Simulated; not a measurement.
The polar optical mode of CsH at 6 GPa, worked through

Theory: DFT PBEsol, scalar-relativistic, plane waves, PAW. Plane waves to 420 eV; Γ-centred k mesh 8×8×8; fixed occupations. No spin polarisation. Phonons by linear response, acoustic sum rule imposed.

The cell, relaxed at 6 GPa:
```cif
data_structure
_symmetry_space_group_name_H-M 'Pm-3m'
_symmetry_Int_Tables_number 221
_cell_length_a 3.4458
_cell_length_b 3.4458
_cell_length_c 3.4458
_cell_angle_alpha 90.000
_cell_angle_beta 90.000
_cell_angle_gamma 90.000
_cell_volume 40.91
loop_
_atom_site_label
_atom_site_type_symbol
_atom_site_symmetry_multiplicity
_atom_site_Wyckoff_symbol
_atom_site_fract_x
_atom_site_fract_y
_atom_site_fract_z
_atom_site_occupancy
Cs1 Cs 1 a 0.00000 0.00000 0.00000 1
H1 H 1 b 0.50000 0.50000 0.50000 1
```

Spin–orbit coupling is left out, which matters for heavy elements. Other phases may be more stable at this pressure. The run warned that the force constants aren't converged on this k mesh, so the frequencies and all that is formed from them are rough.

Linear response gives ν_TO = 572.1 cm⁻¹, Born charges ±1.174 e (positive on Cs) and ε∞ = 4.648. The primitive cell holds 40.914 Å³, and the masses are 132.905 and 1.008 amu.

Question: Find ν_LO and the static dielectric constant.

Answer: The long-wave field adds a restoring force: ω_LO² − ω_TO² = Z*²e²/(ε_vac ε∞ μV). In these units ν_LO² − ν_TO² = 4.92064×10⁷ Z*²/(μ V ε∞) cm⁻², with μ = m₁m₂/(m₁ + m₂) = 1.000 amu: 356441 cm⁻². So ν_LO = √(572.1² + 356441) = 826.9 cm⁻¹, and the run gives 826.9. Lyddane–Sachs–Teller then gives ε0 = ε∞ (ν_LO/ν_TO)² = 9.71, against 9.71 in the run (it forms both from the same three quantities, so the match checks the arithmetic only). Between ν_TO and ν_LO the dielectric function is negative and an undamped crystal reflects fully: a reststrahlen band from 12.1 to 17.5 μm.

Question: What do the Clausius–Mossotti polarisability and the Szigeti charge come to?

Answer: With the Lorentz local field, α = (3V/4π)(ε∞ − 1)/(ε∞ + 2) = 5.36 Å³ for the pair, and e_S = 3Z*/(ε∞ + 2) = 0.53 e. The Born charge includes the electrons' response to the dipole's own local field, and e_S takes that enhancement out. The Lorentz field assumes point-like polarisable ions, a poor picture once ε∞ is this large, since the electron clouds then overlap or are shared, so both numbers are formal here.

Question: How strongly does a slow electron couple to the LO mode?

Answer: For one isotropic parabolic band, Fröhlich's constant is α_F = (1/ε∞ − 1/ε0) √(m* Ry/ħω_LO), with Ry = 13.606 eV, ħω_LO = 102.5 meV and m* in free-electron masses: α_F = 0.1122 × 11.52 × √m* = 1.29 √m*. The band mass isn't part of this run; for m* = 0.1, 0.3 and 1 it gives 0.41, 0.71, 1.29. In weak coupling the polaron lies α_F ħω_LO below the band edge (73 meV at m* = 0.3) with a mass m*(1 + α_F/6); past α_F of about 5 or 6 that expansion fails. A semilocal functional's ε∞ tends to be too large, which taken alone lowers α_F.

This CsCl-type form isn't the usual stable structure of the compound at low pressure.

The PBEsol phonon run behind this needed 20 s on one thread (processor not recorded). The program was a development build.
